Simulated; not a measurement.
Wires are cut from relaxed bulk YAs (Fm-3m, 24.71 Å³/atom, gap on the mesh 0.00 eV); atoms and period are relaxed, and energies count from that bulk.

These are results of DFT PBE, scalar-relativistic, plane waves, PAW, not measurements.

Cutoff 420 eV, Gaussian smearing of 0.05 eV, energies at zero smearing, symmetry of each start kept, no spin polarisation.

| start | atoms | k mesh | excess energy (eV per host atom) | line energy (eV/Å) | period (Å) | gap on the mesh (eV) |
| --- | --- | --- | --- | --- | --- | --- |
| [110] wire, 10 host atoms a period | 10 | 1×1×13 | 1.006 | 2.334 | 4.309 | 0.38 |
| [110] wire, 12 host atoms a period | 12 | 1×1×13 | 0.809 | 2.296 | 4.226 | 0.28 |

An odd mesh misses points on the zone edge, so a gap read on it can be too wide.

Each run keeps its start's symmetry and one magnetic start, so lower states can exist.

Cost: 2 runs of about 26 core-minutes in all, on Intel Xeon Platinum 8488C (Sapphire Rapids) (shared hosts).